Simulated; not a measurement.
Crystal: LaI.

```
La I
1.0
     3.92920    0.00000    0.00000
    -1.96460    3.40279    0.00000
     0.00000    0.00000    9.71200
La I
2 2
Direct
  0.00000 0.00000 0.50000
  0.00000 0.00000 0.00000
  0.66667 0.33333 0.75000
  0.33333 0.66667 0.25000
```

* Program: an electronic-structure code
* Task: single point
* Functional: PBE
* Potentials or basis: built-in PAW
* Cutoff: 420 eV (not typed: the program's choice for these potentials)
* k mesh: 8 × 8 × 3
* Occupations: fermi-dirac, width 0.05 eV
* Spin: no spin polarisation

On this cell: pressure 1.1 GPa; largest force under 0.003 eV/Å; band gap on the k mesh none (metal or under the smearing width).

The same run follows on a disturbed copy (atoms moved at random, drawn with an rms of 0.05 Å):

```
La I
1.0
     3.92920    0.00000    0.00000
    -1.96460    3.40279    0.00000
     0.00000    0.00000    9.71200
La I
2 2
Direct
  0.00328 0.00529 0.50520
  0.00322 0.00275 0.00415
  0.67201 0.32829 0.74457
  0.33452 0.67132 0.25245
```

Task: What changes?

Result: The energy (extrapolated to zero smearing) moves by +6.6 meV/atom; pressure 1.2 GPa; largest force 0.489 eV/Å; band gap on the k mesh none (metal or under the smearing width).

Forces on the atoms (eV/Å):
```
La   0.047 -0.068 -0.334
La   0.007 -0.015 -0.202
I   -0.083  0.093  0.473
I    0.029 -0.010  0.063
```

Stress tensor (GPa, compression positive):
```
 1.47 -0.13 -0.06
-0.13  1.22  0.07
-0.06  0.07  0.95
```

Timing: of two timed runs behind this (PBE single point; inputs of 4 atoms), the shorter took 5 s of wall time and the longer 30 s, on 2 threads of Intel Xeon Platinum 8259CL (Skylake/Cascade Lake). Launch command: `dft run input.yaml --threads 2 --pin off --max-ram 5120MiB --backend cpu --events-out ev --progress --plain --runs-dir out`. The hosts were shared, so the times are rough. The program was a development build.
